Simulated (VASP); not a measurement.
The system is InRh.

```
CELL_PARAMETERS angstrom
3.23703 0.00000 0.00000
0.00000 3.23703 0.00000
0.00000 0.00000 3.23703
ATOMIC_POSITIONS crystal
In 0.50000 0.50000 0.50000
Rh 0.00000 0.00000 0.00000
```

```yaml
Program: VASP 6.6.1
Task: relaxation of cell and atoms
Functional: PBE
Dispersion: D3(BJ)
Potentials_or_basis: VASP PAW PBE potentials, release 64 (In_d, Rh_pv)
Cutoff: 600 eV
k_mesh: 14 × 14 × 14
Occupations: gaussian, width 0.1 eV
Spin: no spin polarisation
```

At the start: pressure -5.1 GPa; volume 16.96 Å³/atom.

Q: How do energy, volume and symmetry change on relaxing?

A: Over 8 steps the energy falls by 9.1 meV/atom and the volume is 16.41 Å³/atom (-3.3 %); space group Pm-3m (No. 221, to 0.05 Å).

Step by step:
```tsv
step	energy change (eV)	largest force (eV/Å)	pressure (GPa)	volume (Å³)
1	0.0000	0.0000	-5.06	33.92
2	0.0192	0.0000	8.65	31.36
3	-0.0181	0.0000	-0.71	32.82
4	-0.0180	0.0000	0.51	32.71
5	-0.0181	0.0000	0.28	32.76
6	-0.0181	0.0000	0.07	32.79
7	-0.0181	0.0000	-0.06	32.82
8	-0.0181	0.0000	0.00	32.81
```

Final structure:
```cif
data_structure
_symmetry_space_group_name_H-M 'P 1'
_symmetry_Int_Tables_number 1
_cell_length_a 3.2015
_cell_length_b 3.2015
_cell_length_c 3.2015
_cell_angle_alpha 90.000
_cell_angle_beta 90.000
_cell_angle_gamma 90.000
_cell_volume 32.81
loop_
_atom_site_label
_atom_site_type_symbol
_atom_site_fract_x
_atom_site_fract_y
_atom_site_fract_z
_atom_site_occupancy
In1 In 0.50000 0.50000 0.50000 1
Rh1 Rh 0.00000 0.00000 0.00000 1
```

Caveat: pairwise dispersion overbinds metals, which lowers pressure and volume.

Cost: the PBE+D3(BJ) cell relaxation behind this (2 atoms in its input) took 4.2 min on one MPI rank of Intel Xeon Platinum 8488C (Sapphire Rapids). Command: `mpirun -np 1 vasp_std > vasp.out`. The host was shared, so the time is rough.
